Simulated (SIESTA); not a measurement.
The system is Fe2O3 (Hematite).

```
CELL_PARAMETERS angstrom
2.51900 1.45435 4.59067
-2.51900 1.45435 4.59067
0.00000 -2.90869 4.59067
ATOMIC_POSITIONS crystal
Fe 0.35530 0.35530 0.35530
Fe 0.14470 0.14470 0.14470
Fe 0.64470 0.64470 0.64470
Fe 0.85530 0.85530 0.85530
O 0.55590 0.25000 0.94410
O 0.25000 0.94410 0.55590
O 0.94410 0.55590 0.25000
O 0.44410 0.75000 0.05590
O 0.75000 0.05590 0.44410
O 0.05590 0.44410 0.75000
```

Base run:

- Program: SIESTA 5.4.2
- Functional: PBEGcGxHEG
- Potentials or basis: PseudoDojo 0.4 standard (PBE files)
- Basis: DZP (energy shift 0.002 Ry)
- Grid cutoff: 800 Ry
- Energy shift: 0.002 Ry
- k mesh: 5 × 5 × 5
- Occupations: fermi-dirac, width 0.05 eV
- Spin: collinear spin, ferromagnetic start
- Starting moments: [3.0, 3.0, 3.0, 3.0, 0.0, 0.0, 0.0, 0.0, 0.0, 0.0] μB

Its results: band gap on the k mesh none (metal or under the smearing width); pressure -11.1 GPa; net moment 14.74 μB per cell; site moments Fe +3.39; O +0.19 μB; largest force 0.782 eV/Å.

Q: The run is repeated on the same cell with these changes: functional from PBEGcGxHEG to vdW-DF-cx. What comes out?

A: Band gap on the k mesh none (metal or under the smearing width); pressure -11.4 GPa; net moment 12.81 μB per cell; site moments Fe +3.03; O +0.11 μB; largest force 0.901 eV/Å.

Caveats: semicore shells carry a single zeta, which can move pressures by several GPa and volumes by a few percent; the potentials were made for another functional, which shifts forces and pressure; the basis of atomic orbitals isn't converged, which shifts pressures, moduli and gaps; semilocal functionals often make such compounds metallic where correlation or magnetic order opens a gap, which also shifts bond lengths; only a ferromagnetic start was run, and an antiferromagnetic order may lie lower in energy.

Not every run made on this cell is shown here.

Wall time of the runs with 10 atoms in the input: PBEGcGxHEG band structure, 5.9 min on one thread of Arm Neoverse V2; vdW-DF-cx band structure, 8.4 min on one thread of Arm Neoverse V1. The times give a sense of scale, and aren't a controlled comparison. The hosts were shared with other jobs.
